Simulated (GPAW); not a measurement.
The system is Ni3Pt.

```
Pt Ni
1.0
     3.62457    0.00000    0.00000
     0.00000    3.62457    0.00000
     0.00000    0.00000    3.62457
Pt Ni
1 3
Direct
  0.00000 0.00000 0.00000
  0.50000 0.50000 0.00000
  0.00000 0.50000 0.50000
  0.50000 0.00000 0.50000
```

The cell comes from a database or a generator and needn't be the stable form of this composition.

```yaml
Program: GPAW 26.7.0
Task: relaxation of cell and atoms
Functional: PBEsol
Dispersion: D3
Potentials_or_basis: PAW data sets generated in the run's folder for this functional
Cutoff: 600 eV
Basis: pw
k_mesh: 5 × 5 × 5
Occupations: fermi-dirac, width 0.05 eV
Spin: collinear spin, ferromagnetic start
Starting_moments: "[0.0, 1.0, 1.0, 1.0] μB"
```

At the start: pressure -8.0 GPa; volume 11.90 Å³/atom.

Question: How do energy, volume and symmetry change on relaxing?

Answer: Over 4 steps the energy falls by 10.6 meV/atom and the volume is 11.48 Å³/atom (-3.5 %); space group Pm-3m (No. 221, to 0.05 Å); moment 2.58 μB per cell.

Step by step:
| step | energy change (eV) | largest force (eV/Å) | pressure (GPa) | volume (Å³) |
| --- | --- | --- | --- | --- |
| 1 | 0.0000 | 0.0000 | -8.04 | 47.62 |
| 2 | -0.0136 | 0.0000 | -6.72 | 47.31 |
| 3 | -0.0422 | 0.0000 | 0.41 | 45.85 |
| 4 | -0.0424 | 0.0000 | -0.02 | 45.93 |

Final structure:
```cif
data_structure
_symmetry_space_group_name_H-M 'P 1'
_symmetry_Int_Tables_number 1
_cell_length_a 3.5813
_cell_length_b 3.5813
_cell_length_c 3.5813
_cell_angle_alpha 90.000
_cell_angle_beta 90.000
_cell_angle_gamma 90.000
_cell_volume 45.93
loop_
_atom_site_label
_atom_site_type_symbol
_atom_site_fract_x
_atom_site_fract_y
_atom_site_fract_z
_atom_site_occupancy
Pt1 Pt 0.00000 0.00000 0.00000 1
Ni1 Ni 0.50000 0.50000 0.00000 1
Ni2 Ni 0.00000 0.50000 0.50000 1
Ni3 Ni 0.50000 0.00000 0.50000 1
```

Caveat: each step starts from the last one's moments, so a moment once lost doesn't come back; the stock nickel data set gives pressures a few GPa off other programs; the real-space grid changes only in steps as the cell moves; pairwise dispersion overbinds metals, which lowers pressure and volume.

The PBEsol+D3 cell relaxation behind this (4 atoms in its input) needed 2.1 min (wall time) on one thread of AMD EPYC 7R43 (Zen 3). The host was shared, so the time is rough.
